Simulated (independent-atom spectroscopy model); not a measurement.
Simulated survey. Each area is atoms × Dirac-Hartree-Slater cross section × dipole angular factor (unpolarised light) × TPP-2M mean free path, with flat transmission and tabulated elemental binding energies, so there are no chemical shifts. The TPP-2M gap parameter is set to 0, which shortens the paths if the solid is an insulator. Listed are full shells bound by more than 14 eV, with kinetic energy above 150 eV and area above 1 % of the strongest (a doublet is listed only if both partners pass the cuts on binding and kinetic energy, and then whole if its stronger partner passes 1 %); Auger lines and the 2s levels of N, O and F are left out, and shallow levels are bands in real solids. Conditions: photon energy 1253.6 eV, 90° between source and analyser; density 2.157 g/cm³.

**Question.** Every element of the compound shows at least one peak. Which elements are present, and in what ratio?

```
binding energy (eV)  relative intensity
               18.3                16.4
               34.8                12.7
               41.7                28.1
              141.2                35.4
              146.2                18.2
              204.7                16.7
              294.6               100.0
              297.3                51.0
              378.6                78.3
```

In this model the signal per atom, relative to the largest, is 0.941 for the peak at 294.6, 1.00 for the peak at 141.2.

**Answer.** K₃As. Assignments: 18.3 K 3p, 34.8 K 3s, 41.7 As 3d, 141.2 As 3p3/2, 146.2 As 3p1/2, 204.7 As 3s, 294.6 K 2p3/2, 297.3 K 2p1/2, 378.6 K 2s. Intensity over signal per atom gives K 100.0/0.941 ≈ 110, As 35.4/1.00 ≈ 35, in the ratio 3 : 1.
